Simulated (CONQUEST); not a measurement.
Wanted: the native input for a CONQUEST 1.3 run.

| Property | Result |
| --- | --- |
| Task | single point |
| Functional | PBEsol |
| Potentials or basis | PseudoDojo NC PBEsol, DZP, grid cutoff 120 Ha |
| k mesh | 10 × 6 × 6 |
| Occupations | fermi-dirac, width 0.05 eV |
| Spin | no spin polarisation |
| Solver | diagonalisation |
| SCF tolerance | 1e-06 |

RuW:

```
W Ru
1.0
     2.76681    0.00000    0.00000
     0.00000    4.46224    0.00000
     0.00000    0.00000    4.79225
W Ru
2 2
Direct
  0.00706 0.00089 0.33331
  0.50706 0.00089 0.83331
  0.00746 0.50011 0.99550
  0.50746 0.50011 0.49550
```

The cell comes from a database or a generator and needn't be the stable form of this composition.

The cell isn't the ideal one: atoms moved at random, drawn with an rms of 0.05 Å.

One way to write it, as run:

Conquest_input

```
IO.Title RuW
IO.Coordinates coords.dat
IO.FractionalAtomicCoords T
IO.Iprint 2
IO.Iprint_init 1
General.NumberOfSpecies 2
General.PseudopotentialType hamann
AtomMove.TypeOfRun static
AtomMove.FullStress T
Grid.GridCutoff 120
DM.SolutionMethod diagon
Diag.MPMesh T
Diag.GammaCentred T
Diag.MPMeshX 10
Diag.MPMeshY 6
Diag.MPMeshZ 6
Diag.kT 0.00183747
minE.SCTolerance 1e-6
SC.MaxIters 100
IO.AtomChargeOutput T
%block ChemicalSpeciesLabel
1 183.850 W
2 101.070 Ru
%endblock
```

coords.dat

```
    5.2285104725     0.0000000000     0.0000000000
    0.0000000000     8.4324113890     0.0000000000
    0.0000000000     0.0000000000     9.0560457844
4
  0.0070610000   0.0008930000   0.3333120000 1 T T T
  0.5070610000   0.0008930000   0.8333120000 1 T T T
  0.0074555000   0.5001120000   0.9954975000 2 T T T
  0.5074555000   0.5001120000   0.4954975000 2 T T T
```

Potentials or basis: PseudoDojo NC PBEsol, DZP, grid cutoff 120 Ha.

The run is started by

```console
$ OMP_NUM_THREADS=1 Conquest
```

It gave:

```yaml
Pressure: -0.8 GPa
Largest_force: 0.068 eV/Å
Band_gap_on_the_k_mesh: none (metal or under the smearing width)
Mulliken_charges: W +0.10; Ru -0.10 e
```

Caveat: Mulliken charges move with the basis; the box holds several primitive cells, so bands are folded and the points are those of the box's own zone; the basis of atomic orbitals isn't converged, which shifts pressures, moduli and gaps.

Run time: 4.1 min on 1 thread of Intel(R) Xeon(R) Platinum 8488C (Sapphire Rapids) (shared host), peak memory 1.3 GiB.
